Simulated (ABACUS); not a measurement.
TaRu under changes of volume

One of the cells (15.794 Å³/atom); the others are scaled copies at fixed shape and fractional positions:

```
Ta Ru
1.0
     3.05300    0.00000    0.00000
     0.00000    3.05300    0.00000
     0.00000    0.00000    3.38900
Ta Ru
1 1
Direct
  0.50000 0.50000 0.50000
  0.00000 0.00000 0.00000
```

| Property | Result |
| --- | --- |
| Program | ABACUS 3.10.1 |
| Functional | PBE |
| Potentials or basis | PseudoDojo NC SR 0.4.1 PBE standard |
| Cutoff | 1361 eV |
| Density cutoff | 5442 eV |
| Basis | DZP LCAO (the cutoffs set its grid) |
| k mesh | 9 × 9 × 8 |
| Occupations | fermi-dirac, width 0.05 eV |
| Spin | no spin polarisation |

```csv
volume (Å³/atom),energy over the lowest point (meV/atom),pressure (GPa)
14.846,80.55,23.2
15.162,41.94,16.1
15.478,16.54,9.8
15.794,?,?
16.110,0.00,-1.0
16.426,6.67,-5.7
16.742,22.00,-9.8
```

Problem. What does the run at 15.794 Å³/atom give?

Solution. Energy over the lowest point 2.97 meV/atom; pressure 4.1 GPa.

Worked out: A Birch-Murnaghan fit of order 3 (a polynomial in V^(-2/3)) to the other rows has its minimum at 16.04 Å³/atom with B0 = V·E''(V) = 252 GPa and B' = 4.3 at fixed shape and positions, which overstates the stiffness. It gives 2.93 meV/atom at 15.794 Å³/atom, against the run's 2.97, and -dE/dV = 4.1 GPa, against 4.1.

Energies are extrapolated to zero smearing.

Caveats: the atomic orbitals were generated for these runs and aren't a published set; the basis of atomic orbitals isn't converged, which shifts pressures, moduli and gaps.

Timing: 7 timed runs behind this (PBE equation of state; inputs of 2 atoms) took 4.8 to 7.7 s of wall time each (median 6 s), on 4 MPI ranks of Intel Xeon 6975P-C (Granite Rapids). Launch command: `OMP_NUM_THREADS=1 mpirun -np 4 abacus > log`. The hosts were shared with other jobs.
